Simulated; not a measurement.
## F interstitial in HfO$_{2}$

All numbers below come from DFT PBE, scalar-relativistic, plane waves, PAW. (420 eV cutoff, 2×2×2 k-mesh, Gaussian smearing of 0.01 eV, collinear spin)

Host crystal, relaxed:

```
CELL_PARAMETERS angstrom
3.60430 0.00000 0.00000
0.00000 3.60430 0.00000
0.00000 0.00000 5.26397
ATOMIC_POSITIONS crystal
Hf 0.50000 0.50000 0.50000
Hf 0.00000 0.00000 0.00000
O 0.00000 0.50000 0.69325
O 0.50000 0.00000 0.80675
O 0.50000 0.00000 0.30675
O 0.00000 0.50000 0.19325
```

Supercell of 24 atoms, rows in host cell vectors: -2 0 0; 0 2 0; 1 -1 -1. Atoms relax at the host's cell from a start displaced at random by 0.06 Å near the defect, so other minima may exist. The cell is small, so energies carry finite-size errors of tenths of an eV. The host's Kohn–Sham gap is 4.67 eV. Atoms are taken from and returned to the elements' standard states.

Spin-orbit coupling is left out, which matters for the bands and energies of heavy elements.

Defect: F interstitial set at (0.000, 0.000, 0.500) of the host cell. In charge 0 some atom moved by up to 1.0 Å, so the relaxed defect can differ in kind from the start. Before relaxation its nearest neighbours are 4 O at 2.07 Å, 4 O at 2.42 Å.

```tsv
charge	E_f at the valence band top (eV)	moment (μB)	largest move (Å)	atoms near the site
0	-0.31	1.00	0.97	1 Hf at 2.21 Å, 1 Hf at 2.23 Å, 1 O at 2.27 Å, 1 Hf at 2.29 Å, 1 O at 2.40 Å, 1 O at 2.42 Å, 1 O at 2.49 Å, 1 O at 2.62 Å, 1 O at 2.64 Å, 1 O at 2.81 Å, 1 O at 2.82 Å
```

Run times: 5 of the runs behind this (inputs of 2 to 25 atoms) took 3.8 s to 2.4 min of wall time each (median 16 s), on 1 to 4 threads of AMD EPYC 9R45 (Zen 5) or Intel Xeon Platinum 8259CL (Skylake/Cascade Lake), where recorded. Among them: PBE single point (24 atoms), 4.2 s on 4 threads; PBE relaxation (25 atoms), 2.4 min on 4 threads. The times give a sense of scale, and aren't a controlled comparison. Some machines were shared, so the times are rough. The program was a development build.
